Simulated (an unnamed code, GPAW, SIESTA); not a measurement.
## Programs and potentials compared: the equilibrium volume of 12 crystals

The same calculation (PBEsol, Γ-centred k mesh with a spacing near 0.25 Å⁻¹, Fermi-Dirac smearing of 0.05 eV, no spin-orbit coupling) was run on each cell with:

- A: unnamed-code LAPW, all-electron LAPW, scalar-relativistic
- B: SIESTA, PseudoDojo 0.4 standard (PBEsol files), converted to PSML, in atomic orbitals (DZP)
- C: GPAW, PAW data sets generated for this functional, cutoffs 600 to 800 eV

Volumes are energy minima over scaled cells at fixed shape and fractions. Among the elements in a form other than the usual one at room conditions: Si, C. Not every cell is the stable form of its formula. Spin polarisation and spin-orbit coupling are off unless named.

```tsv
crystal	A (Å³/atom)	B (Å³/atom)	C (Å³/atom)
NbAs (I4_1md, 4 atoms)	17.161	17.441	17.144
PbSe (Fm-3m)	28.395	29.119	28.279
SrNbO3 (Pm-3m)	12.964	13.236	12.902
TiC (Fm-3m)	9.892	9.944	?
MgS (F-43m)	22.557	23.238	22.602
Ti (P6_3/mmc, 2 atoms)	16.727	16.787	16.798
Si (P6_3/mmc, 4 atoms)	20.020	20.305	20.086
ZrS2 (P-3m1, 3 atoms)	23.102	23.361	?
TiSi (Amm2, 2 atoms)	14.216	14.271	?
C (P6_3/mmc, 4 atoms)	5.630	5.755	5.635
Pb (Fm-3m)	29.940	30.323	29.783
ScF3 (Pm-3m)	16.246	16.472	16.311
```

Q: Estimate what C gave in the places left open.

A: In the rows shown C lies +0.09 % from the all-electron result in the median. The runs gave TiC 9.950 Å³/atom (+0.59 %); ZrS2 23.050 Å³/atom (-0.23 %); TiSi 14.294 Å³/atom (+0.55 %). The figures use the values as printed, and the reference carries errors of its own.

Wall-clock times: PBEsol equation of state in the unnamed code (12 runs), 34 s to 7.6 min each on 1 to 4 threads. They ran on various AMD EPYC, Arm Neoverse and Intel Xeon processors. Each time covers all that its run computed. The hosts were shared with other jobs. The unnamed code was a development build.
